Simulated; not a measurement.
# RbNaLi6Si2O8 — Rb-85 NMR of the central transition

Cell: a Materials Project structure (computed, not necessarily an observed phase), taken as it stands.

```cif
data_RbNaLi6Si2O8
_symmetry_space_group_name_H-M 'C2/m'
_symmetry_Int_Tables_number 12
_cell_length_a 15.8739
_cell_length_b 6.3629
_cell_length_c 7.8866
_cell_angle_alpha 90.000
_cell_angle_beta 90.573
_cell_angle_gamma 90.000
loop_
_atom_site_label
_atom_site_type_symbol
_atom_site_symmetry_multiplicity
_atom_site_Wyckoff_symbol
_atom_site_fract_x
_atom_site_fract_y
_atom_site_fract_z
Rb Rb 4 i 0.7554 0.0000 0.5311
Na Na 4 g 0.5000 0.7519 0.0000
Li5 Li 4 i 0.3595 0.0000 0.1340
Li6 Li 8 j 0.5694 0.7541 0.6265
Li7 Li 8 j 0.3130 0.2421 0.8663
Li11 Li 4 i 0.0668 0.0000 0.2826
Si17 Si 4 i 0.1460 0.0000 0.8596
Si19 Si 4 i 0.5707 0.0000 0.2917
O21 O 8 j 0.6952 0.2808 0.8045
O22 O 8 j 0.5992 0.2189 0.3906
O24 O 4 i 0.1304 0.0000 0.0673
O26 O 4 i 0.0530 0.0000 0.7611
O27 O 4 i 0.4678 0.0000 0.2559
O28 O 4 i 0.3835 0.0000 0.8969
```

One atom of each set is listed; the run and its k-mesh use a cell of 36 atoms with edges of 8.55, 8.55, 7.89 Å.

All values are calculated (DFT, PBE, plane waves and PAW, scalar-relativistic, 420 eV cutoff, Γ-centred 4×4×3 k-points, Fermi–Dirac smearing 0.02 eV), not measured.

Rb-85 has I = 5/2 and Q = 276.0 mb (Pyykkö 2018); at 28.2 T its Larmor frequency is ν₀ = 116.3 MHz. Only the quadrupole interaction is simulated: positions count from each site's isotropic chemical shift, and shift anisotropy, dipolar and J coupling are left out.

Simulated pattern of one Rb site (static powder, Gaussian broadening 4 kHz):

(offset (kHz), height): (-94.6, 0), (-88.2, 16), (-81.8, 45), (-75.4, 48), (-69.0, 51), (-62.6, 56), (-56.2, 62), (-49.8, 71), (-43.4, 95), (-37.0, 88), (-30.6, 71), (-24.2, 64), (-17.8, 61), (-11.4, 60), (-5.0, 60), (1.4, 55), (7.8, 49), (14.2, 56), (20.6, 69), (27.0, 100), (33.5, 59), (39.9, 45), (46.3, 15), (52.7, 0)

(1) Which |C_Q| and η does the pattern imply?

## Answers

(1) The pattern spans 133 kHz before broadening and its centre of gravity is at -20.1 kHz, which fixes P_Q; the places of the horns and steps fix η. That gives P_Q = 19.7 MHz, |C_Q| = 19.3 MHz and η = 0.36. The sign of C_Q can't be read from the pattern.

Without spin–orbit coupling (the program notes it for Rb) the gradients can shift by some per cent, and by up to a factor of two, as the program warns.

The run took 2 min of wall time (2 min of CPU time) and 1.1 GiB at its peak, on 1 thread of Arm Neoverse V1 (aarch64; 8 cores open to the job, memory cap 2.5 GiB, no GPU), a shared host with a load of 0.6 a core.
